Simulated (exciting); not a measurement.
# RbCl: equation of state with PBE

The system is RbCl.

```
Rb Cl
1.0
     0.00000    3.27400    3.27400
     3.27400    0.00000    3.27400
     3.27400    3.27400    0.00000
Rb Cl
1 1
Direct
  0.00000 0.00000 0.00000
  0.50000 0.50000 0.50000
```

* Program: exciting (release sodium)
* Task: equation of state
* Functional: PBE
* Potentials or basis: all-electron LAPW+lo, shipped species files, valence relativity iora*
* rgkmax: 7.5
* k mesh: 7 × 7 × 7
* Occupations: fermi-dirac, width 0.05 eV
* Spin: no spin polarisation

| Item | Value |
| --- | --- |
| Equilibrium volume | outside the volumes run |

Energy against volume, from the lowest point:
```tsv
volume (Å³/atom)	energy (meV/atom)
32.989	31.78
33.690	21.80
34.392	13.94
35.094	8.05
35.796	3.82
36.498	1.28
37.200	0.00
```

Caveat: the minimum lies near or beyond the end of the volumes run.
